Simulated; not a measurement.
Relaxed bulk TiAl, space group P4/mmm (No. 123):

```
Ti Al
1.0
     2.82209    0.00000    0.00000
     0.00000    2.82209    0.00000
     0.00000    0.00000    4.07677
Ti Al
1 1
Direct
  0.00000 0.00000 0.00000
  0.50000 0.50000 0.50000
```

These are results of DFT PBE, scalar-relativistic, plane waves, PAW, not measurements. Cutoff 420 eV, k spacing 0.19 to 0.25 Å⁻¹, dipole correction; no spin polarisation.

Slabs with different planes and terminations (top/bottom plane) are cut from it in 1×1 cells and relaxed. Each holds whole formula units counted by Ti and an excess Δn of Al (negative: a deficit); ΔE is its energy over those formula units in the bulk and the excess in the standard state of Al. The formation energy of TiAl is -0.811 eV a formula unit (uncorrected), so Δμ(Al) runs from -0.811 eV to 0 if no other compound intervenes.

```csv
slab,A (Å²),Δn(Al),ΔE (eV)
"(100) Ti/Al, Ti4Al4",11.51,0,2.882
"(001) Ti/Al, Ti3Al3",7.96,0,2.109
"(100) Ti/Ti, Ti4Al3",11.51,-1.00,3.978
"(001) Al/Al, Ti3Al4",7.96,+1.00,1.241
"(001) Ti/Ti, Ti3Al2",7.96,-1.00,3.017
"(101) TiAl/TiAl, Ti5Al5",13.99,0,2.999
"(100) Al/Al, Ti4Al5",11.51,+1.00,1.788
```

**Question.** Work out each slab's surface energy at the Al-rich and Al-poor ends.

**Answer.** γ = [ΔE − Δn·Δμ(Al)]/(2A) × 16.02 J/m² per eV/Å², the mean of both faces:

```
                   slab Al-rich (J/m²) Al-poor (J/m²)
    (100) Ti/Al, Ti4Al4            2.01            2.01
    (001) Ti/Al, Ti3Al3            2.12            2.12
    (100) Ti/Ti, Ti4Al3            2.77            2.20
    (001) Al/Al, Ti3Al4            1.25            2.06
    (001) Ti/Ti, Ti3Al2            3.04            2.22
(101) TiAl/TiAl, Ti5Al5            1.72            1.72
    (100) Al/Al, Ti4Al5            1.24            1.81
```

**Question.** Does the lowest surface change with the conditions?

**Answer.** Yes: among these slabs (100) Al/Al, Ti4Al5 is lowest at the Al-rich end and (101) TiAl/TiAl, Ti5Al5 at the Al-poor end. Their lines cross where (ΔE − Δn·Δμ)/A is equal, at Δμ(Al) = -0.68 eV, with γ = 1.72 J/m².

Only the planes named were cut, so another facet can lie lower still. Reconstructions in larger cells weren't sought.

Aluminium termination lowers the surface energy on both (100) and (001), and the Ti/Ti slabs remain the costliest even at the Al-poor end. This fits the bonding: cutting the directional d bonds of titanium costs more than exposing aluminium, whose sp electrons rearrange more easily at a surface. The stoichiometric (101) surface competes for a different reason. It is the close-packed plane of the underlying fcc-like lattice, so it breaks few nearest-neighbour bonds despite exposing both elements.

The Ti/Al slabs lie close to the mean of their Al/Al and Ti/Ti counterparts, which suggests that the two faces interact little. Their values therefore average two unlike surfaces and describe neither one.

The preference for Al-terminated (100) under Al-rich conditions is clear against (101), but not against Al-terminated (001), which is practically degenerate with it. The changeover to (101) lies near the Al-poor limit, and since a titanium-richer aluminide is known to border TiAl, it may fall outside the compound's true stability range.

Run times: 20 of the runs behind this took 1.9 s to 8.3 min of wall time each (median 56 s), on 1 to 4 threads of various AMD EPYC, Arm Neoverse and Intel Xeon processors (where recorded). Among them: PBE cell relaxation (2 atoms), 11 s on one thread; PBE single point (10 runs, 2 to 10 atoms), 8.5 s to 2.5 min each on one thread; PBE relaxation (7 runs, 5 to 10 atoms), 93 s to 8.3 min each on one thread. Launch command of the longest: `dft run input.yaml --threads 1 --pin off --max-ram 2560MiB --backend cpu --events-out ev --progress --plain --runs-dir out`. Each time covers all that its run computed. Some hosts were shared, and the program was a development build.
